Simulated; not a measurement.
# GdCo3B2: single point, PBE0-type hybrid with an exact-exchange fraction of 0.4, antiparallel start (computed with an electronic-structure code, plane waves, PAW)

Space group P6/mmm (No. 191). a = 5.049 Å, b = 5.049 Å, c = 3.031 Å, α = 90.00°, β = 90.00°, γ = 120.00°
```json
{"atom": "Gd", "site": "1a", "symmetry": "6/mmm", "x": "0.0000", "y": "0.0000", "z": "0.0000"}
{"atom": "Co", "site": "3g", "symmetry": "mmm", "x": "0.5000", "y": "0.0000", "z": "0.5000"}
{"atom": "B", "site": "2c", "symmetry": "-6m2", "x": "0.3333", "y": "0.6667", "z": "0.0000"}
```

Command:

```bash
dft run input.yaml --threads 8 --pin off --max-ram 12288MiB --backend cpu --events-out ev --progress --plain --runs-dir out
```

Input file:

```yaml
crystal:
  lattice:
    - [5.0486014147, 0.0, 0.0]
    - [-2.5243007074, 4.3722170787, 0.0]
    - [0.0, 0.0, 3.031447367]
  atoms:
    - { symbol: Gd, position: [0.0, 0.0, 0.0], spin: 7.77 }
    - { symbol: Co, position: [0.5, 0.0, 0.5], spin: -0.09 }
    - { symbol: Co, position: [0.5, 0.5, 0.5], spin: -0.09 }
    - { symbol: Co, position: [0.0, 0.5, 0.5], spin: -0.09 }
    - { symbol: B, position: [0.3333333333, 0.6666666667, 0.0] }
    - { symbol: B, position: [0.6666666667, 0.3333333333, 0.0] }
basis:
  ecutwfc: 420
  ecutrho_ratio: 4
kpoints:
  mp_grid: { grid: [4, 4, 6] }
hamiltonian:
  xc: { exchange: pbe, correlation: pbe, exx: { coeff: 0.4 } }
scf:
  occupations: { method: gaussian, width: 0.05 }
  n_extra_bands: 21
output:
  forces: true
  stress: true
  eigenvalues: true
  populations: true
  hubbard: { sites: [{ species: Gd, l: f }] }
  dos: { projected: true, de: 0.02 }
  write_density: true
  write_potential: true
  elf: true
  volumetric_format: npy
magnetization:
  spin_polarized: true
checkpoint:
  read: start.run
  write: ck
  compress: false
  write_wavefunctions: false
  write_every: 100000
```

start.run holds the converged state of an earlier run of the same cell (PBE +U (Gd: 6.0 eV), antiparallel start, 4×4×6 mesh).

Output (shortened):

```
Warning: checkpoint.read: hamiltonian.xc differs: saved pbe, current {"exchange":"pbe","correlation":"pbe","exx":{"coeff":0.4,"omega":null}}; the SCF iterates under this deck's functional from the saved state
Gd: projections on atomic orbitals take those of the free atom [Kr 4d10] 4f7 5s2 5p6 5d1 6s2, of charge +0.00 (hamiltonian.pseudopotentials.projection_atoms); the dataset's partial waves leave at most 2.5e-4 of an orbital's norm unspanned inside its sphere
scf.n_extra_bands = 21 over 38 filled bands (N_el = 75.0): the run solves 59 bands
Engine: dft, aarch64-unknown-linux-gnu
Crystal: 6 atoms, lattice volume = 66.915 Å³
Basis set: ecut = 420 eV, 1301 PW (Γ), exchange–correlation on 72×72×48 points (8 copies of the dense FFT grid, shifted against one another)
Symmetry: 24 space group operations
[…]
Free energy (F): -25017.173498 eV
Frozen-core exchange: fock
Harris-Foulkes:  -25017.173498 eV  (|F-HF|=1.53e-10)
Internal energy: -25017.173498 eV  (E = F + TS)
E sigma→0 (E₀):  -25017.173498 eV
Fermi energy:    16.864659 eV
--- Forces (eV/Å), atoms counted from 1 ---
  atom   1  Gd     0.00000000    -0.00000000     0.00000000
  atom   2  Co     0.00000000     0.00000000     0.00000000
  atom   3  Co    -0.00000000     0.00000000     0.00000000
  atom   4  Co    -0.00000000     0.00000000     0.00000000
  atom   5  B      0.00000000    -0.00000000     0.00000000
  atom   6  B     -0.00000000     0.00000000     0.00000000
--- Stress (GPa, compression-positive) ---
       -2.667985       0.000000       0.000000
        0.000000      -2.667985      -0.000000
        0.000000      -0.000000     -12.143406
  P = ⅓ Tr σ = -5.8265 GPa (-58.265 kbar)
--- Löwdin populations: 6 sites ---
  site symbol       q [e]    m [muB]
     0     Gd     17.7195     7.4899
     1     Co     16.3998    -0.6209
     2     Co     16.3998    -0.6209
     3     Co     16.3998    -0.6209
     4      B      3.8256     0.1861
     5      B      3.8256     0.1861
  spilling = 0.005734 (of n_electrons = 75.000000)
--- Occupation matrices: 1 shell (Löwdin-built; ε = 2.00e-2, provisional) ---
  Gd0 f_4F: site group D6h (6/mmm)
  Gd0 f_4F up     Tr n = 6.9949  λ = 0.999 0.999 0.999 0.999 0.999 0.999 0.999  [7× z3 0.14 E1u(0.29)]
  Gd0 f_4F dn     Tr n = 0.0354  λ = 0.003 0.004 0.004 0.005 0.006 0.007 0.007  [7× z3 0.14 E1u(0.29)]
  Tr n, λ and their labels are of the run-group-symmetrised matrices; stabiliser: 24 of 48 elements of G0×{1,Θ} (closed), max defect 3.0e-15 at τ = 4.2e-3
```

In short: gap on the mesh zero (metallic on this mesh); pressure -5.8 GPa; largest spin moment of an atom 7.20 μB, counted in the atom's sphere (Löwdin populations divide the density otherwise); diagonal stress -2.7, -2.7, -12.1 GPa.

Time: 2.5 min on 8 threads of Arm Neoverse V1 (shared host), peak memory 2.1 GiB, from a saved state.

Caveats: exact exchange suits metals badly: it inflates moments and thins the states at the Fermi level; filled bands differ between k-points; not tested for a lower state; spin–orbit coupling is left out; state of the open shells carried from another run; stress loosely converged; the mesh of this hybrid run is coarse for a metal; the run has a pressure over 8 GPa or diagonal stresses over 5 GPa apart.
